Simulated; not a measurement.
Relaxed sheet of ZrCl₂, cell area A = 9.873 Å²:

```yaml
crystal:
  lattice:
    - [3.37642, 0.00000, 0.00000]
    - [-1.68821, 2.92406, 0.00000]
    - [0.00000, 0.00000, 32.84692]
  periodic: [true, true, false]
  atoms:
    - { symbol: Cl, position: [0.33333, 0.66667, 0.44766] }
    - { symbol: Zr, position: [0.66667, 0.33333, 0.50000] }
    - { symbol: Cl, position: [0.33333, 0.66667, 0.55234] }
```

The calculation used DFT PBE+D3(BJ), scalar-relativistic, plane waves, PAW. Settings: cutoff 420 eV, Γ-centred mesh 9×9×1 on the computed 3-atom cell, Gaussian smearing of 0.02 eV; no spin polarisation. No periodic images along c.

Under strain along y with x held, atoms relaxed, stress positive in compression; ΔE is the free energy at this smearing, of which the stress is the derivative:

```csv
strain (%),σxx (N/m),σyy (N/m),ΔE (meV/cell),thickness (Å)
-2,0.289,1.865,11.22,3.467
+2,-0.250,-1.627,10.27,3.410
```

Q: Which in-plane elastic constants follow from the stresses?

A: Central differences over Δε = 0.04 give C22 = 87.3 N/m from the stress along the strain and C12 = 13.5 N/m from the stress across it. The sheet is hexagonal, so C22 = C11: Poisson's ratio is C12/C11 = 0.15, Young's modulus (C11² − C12²)/C11 = 85 N/m and the shear modulus (C11 − C12)/2 = 36.9 N/m.

Q: Do the energies agree?

A: The second difference [ΔE(−ε) + ΔE(+ε)]/(A·ε²) = (11.22 + 10.27) meV/(9.873 Å² × 0.0004) × 16.02 N/m per eV/Å² = 87.2 N/m should equal C22 = 87.3 N/m; they differ by 0.1 %, so the two routes agree. The stress in compression and in tension differ in size because of the third-order constants.

Q: The unstrained thickness between the outer atoms is 3.438 Å. How does it respond?

A: d ln t/dε = (3.410 − 3.467)/(3.438 × 0.04) = -0.41: the sheet thins as it is stretched, as its bonds turn towards the plane.

Q: The gap on the k mesh is 0.847 eV at −2 %, 0.961 eV unstrained and 1.010 eV at +2 %. What is its slope?

A: On the stretched side 25 meV a percent, on the compressed side 57 meV a percent. The slopes differ in sign or size, which suggests that different band extrema set the gap on the two sides.

Wall time of the runs with 3 atoms in the input, where recorded: PBE+D3(BJ) cell relaxation (2 runs), 31 to 53 s each; PBE+D3(BJ) relaxation (3 runs), 54 to 64 s each. They ran on one thread of Arm Neoverse V1 (where recorded). Each time covers all that its run computed. Some hosts were shared, so the times are rough. The program was a development build.
